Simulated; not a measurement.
MoS2: the effect of functional

MoS2:

```xyz
3
Lattice="1.5749 0.9092 6.0740 -1.5749 0.9092 6.0740 0.0000 -1.8185 6.0740" Properties=species:S:1:pos:R:3 pbc="T T T"
Mo    0.0000    0.0000    0.0000
S     0.0000    0.0000    4.5555
S     0.0000    0.0000   13.6664
```

Measurements of this composition are mostly on another form, of space group No. 194.

The cell isn't the ideal one: volume scaled by 0.98.

Alike in all runs:

```yaml
Program: an electronic-structure code
Task: single point
Potentials_or_basis: all-electron LAPW, scalar-relativistic
Basis_error_allowed: 0.002 eV/atom
k_mesh: 10 × 10 × 10
Occupations: fermi-dirac, width 0.05 eV
Spin: no spin polarisation
```

Question: One run gave: pressure 10.6 GPa; largest force 1.17 eV/Å. Which functional did it use?
A. LDA
B. r2SCAN
C. PBEsol

Answer: B.

| functional | cutoff | pressure (GPa) | largest force (eV/Å) |
| --- | --- | --- | --- |
| LDA | 250 eV (chosen from the basis error) | 3.4 | 0.95 |
| PBEsol | 250 eV (chosen from the basis error) | 6.2 | 1.13 |
| r2SCAN | 249 eV (chosen from the basis error) | 10.6 | 1.17 |

Caveats: the cell's inner coordinates are idealised or old, which leaves forces on the atoms.

Runs at the PBE level aren't shown here.

Wall time of the runs with 3 atoms in the input: PBEsol single point, 26 s; LDA single point, 27 s; r2SCAN single point, 30 s. They ran on 2 threads of Arm Neoverse V1. The times give a sense of scale, and aren't a controlled comparison. The hosts were shared, and the program was a development build.
